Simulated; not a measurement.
Runs of the program on LiH. The structure is cubic, space group Fm-3m (No. 225). Conventional cell: a = 4.074 Å, b = 4.074 Å, c = 4.074 Å, α = 90.00°, β = 90.00°, γ = 90.00°. Li (site symmetry m-3m) has 6 H at 2.04 Å as nearest neighbours. H (site symmetry m-3m) has 6 Li at 2.04 Å as nearest neighbours.

| task | level | potentials or basis | k mesh | cutoff (eV) | smearing | basis error allowed | gap on the mesh (eV) | pressure (GPa) | V0 of scaled cells (Å³/atom) | B0 (GPa) |
| --- | --- | --- | --- | --- | --- | --- | --- | --- | --- | --- |
| equation of state | PBE | all-electron LAPW, scalar-relativistic | 11 × 11 × 11 | - | fermi-dirac 0.05 eV | 0.0005 eV/atom | - | - | 8.04 | 36 |
| single point | PBE0 | all-electron PAW datasets made for the crystal | 8 × 8 × 8 | 220 | fermi-dirac 0.05 eV | - | 4.69 | - | - | - |
| band structure | PBEsol | all-electron PAW datasets made for the crystal | 11 × 11 × 11 | 200 | fermi-dirac 0.05 eV | - | 2.98 | -2.4 | - | - |
| single point | PBE | all-electron PAW datasets made for the crystal | 8 × 8 × 8 | 200 | fermi-dirac 0.05 eV | - | 3.02 | -1.7 | - | - |
| single point | RPBE | all-electron LAPW, scalar-relativistic | 11 × 11 × 11 | 176 | gaussian 0.05 eV | 0.001 eV/atom | 3.37 | (a) | - | - |
| single point | PBEsol | all-electron PAW datasets made for the crystal | 8 × 8 × 8 | 200 | fermi-dirac 0.05 eV | - | 2.79 | -2.4 | - | - |
| band structure | LDA | all-electron LAPW, scalar-relativistic | 11 × 11 × 11 | 174 | fermi-dirac 0.05 eV | 0.001 eV/atom | 2.85 | -4.1 | - | - |
| equation of state | r2SCAN | all-electron LAPW, scalar-relativistic | 11 × 11 × 11 | - | fermi-dirac 0.05 eV | 0.001 eV/atom | - | - | (b) | 36 |
| single point | HSE06 | all-electron PAW datasets made for the crystal | 8 × 8 × 8 | 220 | fermi-dirac 0.05 eV | - | 4.00 | - | - | - |
| band structure | r2SCAN | all-electron LAPW, scalar-relativistic | 11 × 11 × 11 | 176 | fermi-dirac 0.05 eV | 0.001 eV/atom | 3.85 | -1.7 | - | - |
| single point | PBE | all-electron LAPW, scalar-relativistic | 11 × 11 × 11 | 176 | gaussian 0.02 eV | 0.001 eV/atom | 3.20 | -1.7 | - | - |
| band structure | PBEsol | all-electron LAPW, scalar-relativistic | 11 × 11 × 11 | 175 | fermi-dirac 0.05 eV | 0.001 eV/atom | 2.98 | -2.3 | - | - |

Alike in all rows: no spin polarisation; cell as given.

Q: Fill in the values left out.

A: (a) -0.1; (b) 8.03.

Caveats: the mesh misses the band edges, which the band path finds closer together (some runs); the program warned that the printed levels may be off, so bands, gaps and densities of states are rough (some runs); an odd mesh through Γ misses points on the zone boundary, where band edges often lie (some runs).

Not every run made on this cell is shown here.

Time and hardware: 12 timed runs behind this (inputs of 2 atoms) took 0.73 to 43 s of wall time each (median 2.5 s), on 1 to 2 threads of various AMD EPYC and Arm Neoverse processors. Of these: PBEsol single point, 0.73 s on 2 threads; PBE single point (2 runs), 1.4 to 1.6 s each on one thread; r2SCAN band structure, 2.5 s on one thread; PBEsol band structure (2 runs), 2.6 to 3.9 s each on one thread; r2SCAN equation of state, 16 s on one thread; HSE06 single point, 43 s on one thread. Launch command of the longest: `dft run input.yaml --threads 1 --pin off --max-ram 3072MiB --backend cpu --events-out ev --progress --plain --runs-dir out`. This isn't a like-for-like benchmark. The hosts were shared, and the program was a development build.
